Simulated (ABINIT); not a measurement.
# Li2O (Fm-3m) in ABINIT: settings compared, part 2 of 2

ABINIT 10.8.3 (patched build). The steps go on from the part before.

### 5 Band structure, AM05

run.abi

```
ndtset 2

pp_dirpath "./"
pseudos "O.GGA_PBE-JTH.xml, Li.GGA_PBE-JTH.xml"

acell 3*1.0
rprim
     0.0000000000     4.3971175137     4.3971175137
     4.3971175137     0.0000000000     4.3971175137
     4.3971175137     4.3971175137     0.0000000000
ntypat 2
znucl 8 3
natom 3
typat 1 2 2
xred
     0.0000000000     0.0000000000     0.0000000000
     0.2500000000     0.2500000000     0.2500000000
     0.7500000000     0.7500000000     0.7500000000

ecut 625.861884 eV
pawecutdg 45.0

ixc -120135

occopt 3
tsmear 0.05 eV

nstep 100

iomode 3
prtwf 0
prteig 0
prtebands 0
prtden1 1
prtvha1 1
prtvclmb1 1
prtpot1 1

kptopt1 1
ngkpt1 10 10 10
nshiftk1 1
shiftk1 0.0 0.0 0.0
nband1 10
tolvrs1 1.0e-9

iscf2 -2
getden2 1
nband2 16
nbdbuf2 4
tolwfr2 1.0e-11
kptopt2 -9
ndivsm2 5
prteig2 1
kptbounds2
     0.0000000000     0.0000000000     0.0000000000
     0.5000000000     0.0000000000     0.5000000000
     0.5000000000     0.2500000000     0.7500000000
     0.3750000000     0.3750000000     0.7500000000
     0.0000000000     0.0000000000     0.0000000000
     0.5000000000     0.5000000000     0.5000000000
     0.6250000000     0.2500000000     0.6250000000
     0.5000000000     0.2500000000     0.7500000000
     0.5000000000     0.5000000000     0.5000000000
     0.3750000000     0.3750000000     0.7500000000
```

Potentials or basis: JTH PAW PBE v2.0.

Launch:

```console
$ abinit run.abi > log 2>&1
```

run.abo:

```text
.Version 10.8.3 of ABINIT
 DATASET    1 : space group Fm -3 m (#225); Bravais cF (face-center cubic)
================================================================================
 Values of the parameters that define the memory need for DATASET  1.
     intxc =       0    ionmov =       0      iscf =      17    lmnmax =       9
     lnmax =       5     mgfft =      30  mpssoang =       2    mqgrid =    3001
     natom =       3  nloc_mem =       2    nspden =       1   nspinor =       1
    nsppol =       1      nsym =      48    n1xccc =       1    ntypat =       2
    occopt =       3   xclevel =       2
       mpw =         914          nfft =       27000          nkpt =          47
 PAW method is used; the additional fine FFT grid is defined by:
   mgfftf=        40    nfftf =     64000
================================================================================
================================================================================

 DATASET    2 : space group Fm -3 m (#225); Bravais cF (face-center cubic)
================================================================================
 Values of the parameters that define the memory need for DATASET  2.
     intxc =       0    ionmov =       0      iscf =      -2    lmnmax =       9
     lnmax =       5     mgfft =      30  mpssoang =       2    mqgrid =    3001
     natom =       3  nloc_mem =       2    nspden =       1   nspinor =       1
    nsppol =       1      nsym =      48    n1xccc =       1    ntypat =       2
    occopt =       3   xclevel =       2
       mpw =         914          nfft =       27000          nkpt =          87
 PAW method is used; the additional fine FFT grid is defined by:
   mgfftf=        40    nfftf =     64000
================================================================================
================================================================================

--------------------------------------------------------------------------------
------------- Echo of variables that govern the present computation ------------
--------------------------------------------------------------------------------
 -outvars: echo values of preprocessed input variables --------
            acell      1.0000000000E+00  1.0000000000E+00  1.0000000000E+00 Bohr
[... 899 lines left out ...]
 kpt#   3, nband= 16, wtk=  1.00000, kpt=  0.0714  0.0000  0.0714 (reduced coord)
  -1.54362   -1.53189   -0.55389    0.00115    0.00367    0.00367    0.20044    0.43948
   0.43948    0.44312    0.63819    0.70810    0.70810    0.78861    0.83844    0.98689
 kpt#   4, nband= 16, wtk=  1.00000, kpt=  0.1071  0.0000  0.1071 (reduced coord)
  -1.54332   -1.53212   -0.55333   -0.00469    0.00031    0.00031    0.20744    0.44165
   0.44165    0.44964    0.60106    0.72318    0.72318    0.79508    0.85952    1.00168
 kpt#   5, nband= 16, wtk=  1.00000, kpt=  0.1429  0.0000  0.1429 (reduced coord)
  -1.54294   -1.53239   -0.55258   -0.01158   -0.00406   -0.00406    0.21496    0.44482
   0.44482    0.45857    0.56804    0.74335    0.74335    0.80415    0.85902    1.00050
 kpt#   6, nband= 16, wtk=  1.00000, kpt=  0.1786  0.0000  0.1786 (reduced coord)
  -1.54249   -1.53271   -0.55168   -0.01882   -0.00916   -0.00916    0.22130    0.44902
[... 230 lines left out ...]
  -1.53736   -1.53707   -0.54553   -0.08352   -0.02985   -0.02047    0.29036    0.38301
   0.46899    0.49259    0.63619    0.65999    0.83465    0.90572    0.93714    0.95572
 kpt#  84, nband= 16, wtk=  1.00000, kpt=  0.4167  0.4167  0.6667 (reduced coord)
  -1.53745   -1.53692   -0.54524   -0.07933   -0.03608   -0.02398    0.27728    0.39239
   0.47589    0.50362    0.63176    0.66784    0.83154    0.90363    0.94054    0.96446
 kpt#  85, nband= 16, wtk=  1.00000, kpt=  0.4028  0.4028  0.6944 (reduced coord)
  -1.53758   -1.53675   -0.54498   -0.07480   -0.04172   -0.02736    0.26461    0.40274
   0.48144    0.51247    0.62699    0.67935    0.82572    0.90009    0.94558    0.97270
 kpt#  86, nband= 16, wtk=  1.00000, kpt=  0.3889  0.3889  0.7222 (reduced coord)
  -1.53774   -1.53654   -0.54479   -0.07034   -0.04610   -0.03040    0.25277    0.41362
   0.48520    0.51891    0.62142    0.69449    0.81729    0.89460    0.95233    0.98001
 kpt#  87, nband= 16, wtk=  1.00000, kpt=  0.3750  0.3750  0.7500 (reduced coord)
  -1.53795   -1.53631   -0.54470   -0.06663   -0.04832   -0.03291    0.24215    0.42453
   0.48715    0.52307    0.61450    0.71264    0.80681    0.88819    0.96010    0.98570

== END DATASET(S) ==============================================================
================================================================================

 -outvars: echo values of variables after computation  --------
            acell      1.0000000000E+00  1.0000000000E+00  1.0000000000E+00 Bohr
           etotal1    -3.1060534030E+01
            fcart1    -3.1894062023E-31  3.9867577529E-31 -8.7708670564E-31
                       2.7907304270E-31  5.1827850788E-31 -7.5748397305E-31
                       3.9867577529E-32 -9.1695428317E-31  1.6345706787E-30
            rprim      0.0000000000E+00  4.3971175137E+00  4.3971175137E+00
                       4.3971175137E+00  0.0000000000E+00  4.3971175137E+00
                       4.3971175137E+00  4.3971175137E+00  0.0000000000E+00
           strten1     1.0409229423E-04  1.0409229423E-04  1.0409229423E-04
                       0.0000000000E+00  0.0000000000E+00  0.0000000000E+00
           xangst      0.0000000000E+00  0.0000000000E+00  0.0000000000E+00
                       1.1634271902E+00  1.1634271902E+00  1.1634271902E+00
                       3.4902815705E+00  3.4902815705E+00  3.4902815705E+00
             xred      0.0000000000E+00  0.0000000000E+00  0.0000000000E+00
                       2.5000000000E-01  2.5000000000E-01  2.5000000000E-01
                       7.5000000000E-01  7.5000000000E-01  7.5000000000E-01
 Calculation completed.
```

Results:

- Free energy: -845.2002 eV
- Pressure: -3.1 GPa
- Band gap on the k mesh: 4.86 eV, indirect (least direct gap 5.09 eV)
- Band gap along the path: 4.86 eV, indirect (least direct gap 5.09 eV)
- Valence electrons inside the program's atomic spheres: O 4.51; Li 2.13

Levels at the corners of the path, in eV from the valence-band top:
```
point  band 4  band 5  band 6  band 7  band 8  band 9
    Γ    0.00    0.00    0.00    5.09   11.74   11.74
    X   -1.58   -1.37   -1.37    4.86   13.29   13.29
    W   -1.80   -1.47   -1.47    7.02   10.23   13.84
    K   -1.99   -1.49   -1.07    6.41   11.37   13.08
    Γ    0.00    0.00    0.00    5.09   11.74   11.74
    L   -2.74   -0.44   -0.44    9.00    9.60   11.89
    U   -1.99   -1.49   -1.07    6.41   11.37   13.08
    W   -1.80   -1.47   -1.47    7.02   10.23   13.84
    L   -2.74   -0.44   -0.44    9.00    9.60   11.89
    K   -1.99   -1.49   -1.07    6.41   11.37   13.08
```

Caveat: the PAW data sets were made with another functional, which shifts forces and pressure a little.

### 6 Band structure, RPBE

Edit run.abi of step 5 so:

```diff
@@ -1,3 +1,5 @@
+# Datasets: ground state, then fixed potential
 ndtset 2
 
+# Pseudopotentials
 pp_dirpath "./"
@@ -5,7 +7,8 @@
 
-acell 3*1.0
+# Structure
+acell 3.2906690246 3.2906690246 3.2906690246 Angstrom
 rprim
-     0.0000000000     4.3971175137     4.3971175137
-     4.3971175137     0.0000000000     4.3971175137
-     4.3971175137     4.3971175137     0.0000000000
+     0.0000000000     0.7071067812     0.7071067812
+     0.7071067812     0.0000000000     0.7071067812
+     0.7071067812     0.7071067812     0.0000000000
 ntypat 2
@@ -19,7 +22,10 @@
 
-ecut 625.861884 eV
+# Plane-wave basis
+ecut 23.0
 pawecutdg 45.0
 
-ixc -120135
+# Exchange and correlation
+ixc 15
 
+# Bands and occupations
 occopt 3
@@ -27,4 +33,6 @@
 
+# SCF cycle
 nstep 100
 
+# Output
 iomode 3
@@ -33,7 +41,6 @@
 prtebands 0
+enunit 1
 prtden1 1
-prtvha1 1
-prtvclmb1 1
-prtpot1 1
 
+# Dataset 1
 kptopt1 1
@@ -45,2 +52,3 @@
 
+# Dataset 2: bands along G-X-W-K-G-L-U-W-L-K
 iscf2 -2
@@ -53,2 +61,3 @@
 prteig2 1
+prtvol2 -3
 kptbounds2
```

Potentials or basis: JTH PAW PBE v2.0.

Launch:

```console
$ abinit run.abi > log 2>&1
```

The run converged. Its results:

```yaml
Free_energy: -853.1179 eV
Pressure: 1.7 GPa
Band_gap_on_the_k_mesh: 5.06 eV, indirect (least direct gap 5.18 eV)
Band_gap_along_the_path: 5.06 eV, indirect (least direct gap 5.18 eV)
Valence_electrons_inside_the_program's_atomic_spheres: O 4.54; Li 2.13
```

Levels at the corners of the path, in eV from the valence-band top:
```csv
point,band 2,band 3,band 4,band 5,band 6,band 7,band 8,band 9,band 10,band 11
Γ,-42.96,-15.52,0.00,0.00,0.00,5.18,11.98,11.98,11.98,18.98
X,-43.05,-15.26,-1.58,-1.33,-1.33,5.06,13.51,13.51,14.58,15.64
W,-43.09,-15.25,-1.75,-1.45,-1.45,7.21,10.41,14.01,14.01,18.11
K,-43.07,-15.25,-1.94,-1.49,-1.05,6.60,11.54,13.29,14.20,16.69
Γ,-42.96,-15.52,0.00,0.00,0.00,5.18,11.98,11.98,11.98,18.98
L,-43.10,-15.30,-2.69,-0.43,-0.43,9.18,9.70,12.11,12.11,17.81
U,-43.07,-15.25,-1.94,-1.49,-1.05,6.60,11.54,13.29,14.20,16.69
W,-43.09,-15.25,-1.75,-1.45,-1.45,7.21,10.41,14.01,14.01,18.11
L,-43.10,-15.30,-2.69,-0.43,-0.43,9.18,9.70,12.11,12.11,17.81
K,-43.07,-15.25,-1.94,-1.49,-1.05,6.60,11.54,13.29,14.20,16.69
```

Caveat: the PAW data sets were made with another functional, which shifts forces and pressure a little. A hybrid or GW would open this gap; RPBE tends to underestimate it.

### 7 Overview

| task | level | potentials or basis | cutoff (eV) | fine-grid cutoff | gap on the mesh (eV) | pressure (GPa) |
| --- | --- | --- | --- | --- | --- | --- |
| equation of state | BP86+D3(BJ) | JTH PAW PBE v2.0 | 626 | 1224.51 eV | - | - |
| band structure | PW91 | JTH PAW PBE v2.0 | 626 | 1224.51 eV | 4.97 | -1.9 |
| equation of state | LDA | JTH PAW LDA v2.0 | 789 | 1387.78 eV | - | - |
| band structure | AM05 | JTH PAW PBE v2.0 | 626 | 1224.51 eV | 4.86 | -3.1 |
| band structure | RPBE | JTH PAW PBE v2.0 | 626 | 1224.51 eV | 5.06 | 1.7 |

Alike in all rows: no spin polarisation; cell as given; k mesh 10 × 10 × 10; smearing fermi-dirac 0.05 eV.

Caveats: the PAW data sets were made with another functional, which shifts forces and pressure a little (some runs); pressures at fixed basis lie under the slope of the energies (some runs).

Total energies depend on the potentials used, so only differences within one code and one set of settings carry meaning.
